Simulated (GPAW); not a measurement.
Crystal: TaTi3.

```xyz
4
Lattice="0.0000 3.2665 3.2665 3.2665 0.0000 3.2665 3.2665 3.2665 0.0000" Properties=species:S:1:pos:R:3 pbc="T T T"
Ta    0.0000    0.0000    0.0000
Ti    3.2665    3.2665    3.2665
Ti    4.8998    4.8998    4.8998
Ti    1.6333    1.6333    1.6333
```

The cell comes from a database or a generator and needn't be the stable form of this composition.

```yaml
Program: GPAW 26.7.0
Task: relaxation of cell and atoms
Functional: PBEsol
Dispersion: D4
Potentials_or_basis: PAW data sets generated in the run's folder for this functional
Cutoff: 600 eV
Basis: pw
k_mesh: 7 × 7 × 7
Occupations: fermi-dirac, width 0.05 eV
Spin: no spin polarisation
```

At the start: pressure -6.5 GPa; volume 17.43 Å³/atom.

Task: How do energy, volume and symmetry change on relaxing?

Result: Over 3 steps the energy falls by 14.8 meV/atom and the volume is 16.52 Å³/atom (-5.2 %); space group Fm-3m (No. 225, to 0.05 Å).

Step by step:
| step | energy change (eV) | largest force (eV/Å) | pressure (GPa) | volume (Å³) |
| --- | --- | --- | --- | --- |
| 1 | 0.0000 | 0.0000 | -6.52 | 69.71 |
| 2 | -0.0180 | 0.0000 | -5.63 | 69.18 |
| 3 | -0.0591 | 0.0000 | 0.19 | 66.09 |

Final structure:
```
CELL_PARAMETERS angstrom
0.00000 3.20907 3.20907
3.20907 0.00000 3.20907
3.20907 3.20907 0.00000
ATOMIC_POSITIONS crystal
Ta 0.00000 0.00000 0.00000
Ti 0.50000 0.50000 0.50000
Ti 0.75000 0.75000 0.75000
Ti 0.25000 0.25000 0.25000
```

Caveat: the real-space grid changes only in steps as the cell moves; pairwise dispersion overbinds metals, which lowers pressure and volume.

Run time: the PBEsol+D4 cell relaxation behind this (4 atoms in its input) took 4.7 min on one thread of Arm Neoverse V2. The host was shared with other jobs, which can slow a run.
